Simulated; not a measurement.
**Bands of YbTl$_{3}$**

```
Yb Tl
1.0
     4.61300    0.00000    0.00000
     0.00000    4.61300    0.00000
     0.00000    0.00000    4.61300
Yb Tl
1 3
Direct
  0.00000 0.00000 0.00000
  0.00000 0.50000 0.50000
  0.50000 0.00000 0.50000
  0.50000 0.50000 0.00000
```

Atom numbers follow the list: Yb1, Tl2, Tl3, Tl4.

The cell comes from COD entry 1527560, which wasn't checked; take it as a given geometry.

Semilocal functionals without a Hubbard term describe localised f shells poorly; where the shell is localised, the real material differs.

Spin–orbit coupling is left out, though it moves levels of the heavy atoms by tenths of an eV or more.

The calculation used DFT, PBE, all-electron LAPW, scalar-relativistic.

Settings: a Γ-centred 7×7×7 k mesh, Fermi–Dirac smearing of 0.08 eV, basis error target 1 meV/atom, no spin polarisation.

Points in fractions of the reciprocal vectors of this cell: Γ (0, 0, 0), X (0, 0.5, 0), M (0.5, 0.5, 0), R (0.5, 0.5, 0.5). The path joins them by straight lines in the order Γ–X–M–Γ–R–X–R–M; legs that retrace an earlier one aren't tabulated. Energies are in eV from the Fermi level.

Metal or insulator at this level of theory?

No gap opens: metallic or semimetallic.

Tabulate bands 66 to 73, counted from the lowest band of the run, along the path.


| k (1/Å) | point | band 66 | band 67 | band 68 | band 69 | band 70 | band 71 | band 72 | band 73 |
| --- | --- | --- | --- | --- | --- | --- | --- | --- | --- |
| 0.00 | Γ | -0.53 | -0.49 | -0.36 | -0.36 | -0.36 | 3.25 | 3.77 | 3.77 |
| 0.17 |  | -0.53 | -0.49 | -0.37 | -0.37 | -0.30 | 2.63 | 3.11 | 3.11 |
| 0.34 |  | -0.51 | -0.49 | -0.38 | -0.38 | 0.20 | 1.29 | 2.49 | 2.49 |
| 0.51 |  | -0.49 | -0.47 | -0.43 | -0.43 | 0.31 | 0.92 | 2.19 | 2.19 |
| 0.68 | X | -0.49 | -0.46 | -0.46 | -0.38 | -0.13 | 1.31 | 2.12 | 2.12 |
| 0.85 |  | -0.48 | -0.46 | -0.46 | -0.43 | -0.10 | 0.91 | 1.69 | 2.86 |
| 1.02 |  | -0.48 | -0.47 | -0.46 | -0.31 | 0.62 | 1.07 | 1.22 | 2.98 |
| 1.19 |  | -0.48 | -0.48 | -0.46 | 0.18 | 0.63 | 1.15 | 1.97 | 2.84 |
| 1.36 | M | -0.48 | -0.46 | -0.46 | 0.47 | 0.47 | 1.33 | 2.79 | 2.79 |
| 1.60 |  | -0.48 | -0.47 | -0.47 | 0.00 | 0.68 | 0.75 | 2.37 | 2.72 |
| 1.84 |  | -0.49 | -0.49 | -0.35 | -0.30 | -0.21 | 1.50 | 2.18 | 2.79 |
| 2.08 |  | -0.52 | -0.49 | -0.39 | -0.37 | 0.10 | 1.75 | 2.63 | 3.27 |
| 2.33 | Γ | -0.53 | -0.49 | -0.36 | -0.36 | -0.36 | 3.25 | 3.77 | 3.77 |
| 2.62 |  | -0.52 | -0.49 | -0.42 | 0.16 | 0.16 | 1.62 | 1.62 | 3.63 |
| 2.91 |  | -0.48 | -0.48 | -0.46 | -0.23 | -0.23 | 1.51 | 2.51 | 2.51 |
| 3.21 |  | -0.48 | -0.48 | -0.47 | -0.47 | -0.47 | -0.42 | 3.13 | 4.30 |
| 3.50 | R | -0.49 | -0.49 | -0.47 | -0.47 | -0.47 | -0.45 | 2.11 | 4.61 |
| 3.75 |  | -0.49 | -0.48 | -0.47 | -0.47 | -0.47 | -0.44 | 2.83 | 4.43 |
| 3.99 |  | -0.49 | -0.47 | -0.47 | -0.47 | -0.42 | 0.72 | 3.07 | 3.09 |
| 4.23 |  | -0.48 | -0.47 | -0.46 | -0.46 | 0.00 | 0.69 | 2.54 | 2.74 |
| 4.47 | X | -0.49 | -0.46 | -0.46 | -0.38 | -0.13 | 1.31 | 2.12 | 2.12 |
| 5.43 | R | -0.49 | -0.49 | -0.47 | -0.47 | -0.47 | -0.45 | 2.11 | 4.61 |
| 5.60 |  | -0.49 | -0.49 | -0.47 | -0.47 | -0.47 | -0.45 | 2.51 | 4.47 |
| 5.77 |  | -0.49 | -0.48 | -0.47 | -0.46 | -0.46 | -0.42 | 3.14 | 4.18 |
| 5.94 |  | -0.48 | -0.47 | -0.46 | -0.11 | -0.11 | 0.11 | 3.33 | 3.44 |
| 6.11 | M | -0.48 | -0.46 | -0.46 | 0.47 | 0.47 | 1.33 | 2.79 | 2.79 |

Run time: the run behind this (4 atoms in its input) took 88 s of wall time on one thread (processor not recorded). The program was a development build.
